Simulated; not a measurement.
## ZnO (P6_3mc), an elastic constant from a strain scan

The calculation used DFT PBE, scalar-relativistic, plane waves, PAW. The runs took a 420 eV cutoff, a Γ-centred 12×12×6 mesh and Gaussian smearing (0.05 eV). No spin polarisation. Energies are free energies at this smearing, counted from the undisturbed cell; pressure is positive in compression.

The undisturbed cell (relaxed at this level):

```
Zn O
1.0
     3.27948    0.00000    0.00000
    -1.63974    2.84011    0.00000
     0.00000    0.00000    5.29313
Zn O
2 2
Cartesian
  0.0000 1.8934 0.0080
  1.6397 0.9467 2.6545
  0.0000 1.8934 2.0146
  1.6397 0.9467 4.6611
```

The cell is strained by ε times the Voigt pattern (0, 0, 0, 1, 0, 0) (xx, yy, zz, yz, xz, xy; engineering shear) with fractional coordinates fixed. The cell holds 4 atoms in V0 = 49.30 Å³. The stress column is τ = (1/V0) dE/dε, got from the stress tensor σ (compression positive) at each point as −det(1 + εP) σ : P(1 + εP)⁻¹, with P the pattern as a tensor.

```
      ε  ΔE (meV/atom)  τ (GPa)
-0.0350          2.388   -1.775
-0.0300          1.751   -1.522
-0.0250          1.218   -1.268
-0.0200          0.782   -1.015
-0.0150          0.442   -0.761
-0.0100          0.192   -0.507
-0.0050          0.049   -0.253
 0.0000          0.000    0.000
 0.0050          0.049    0.253
 0.0100          0.192    0.507
 0.0150          0.442    0.761
 0.0200          0.782    1.015
 0.0250          1.218    1.268
 0.0300          1.751    1.522
 0.0350          2.388    1.775
 0.0400              ?        ?
```

Question: Which combination of elastic constants does this scan measure, and how large is it?

Answer: For small ε, τ = τ0 + Kε with K = pᵀCp, which for this pattern is C44 in the Cartesian frame shown. The parabola through τ at ε = -0.0050, 0 and 0.0050 has slope K = 51 GPa at zero. The energies per cell, E = NΔE, of the wider pair ε = ±0.0300 give K = 2[E(ε₊)/ε₊ − E(ε₋)/ε₋]/[(ε₊ − ε₋)V0] = 51 GPa, in agreement. These are clamped-ion values.

Question: Predict the withheld row at ε = 0.0400 from the harmonic law, and compare.

Answer: ΔE = V0(τ0 ε + Kε²/2)/N = 3.119 meV/atom and τ = 2.03 GPa. The calculation gives 3.129 meV/atom and 2.03 GPa, a miss of 0.01 meV/atom at most, so the harmonic law still holds here.

Forces appear on the atoms along this scan, and letting them relax would lower the energy and soften the response.

Cost: 9 runs of about 2.5 core-minutes in all, on Intel Xeon Platinum 8488C (Sapphire Rapids) (shared hosts).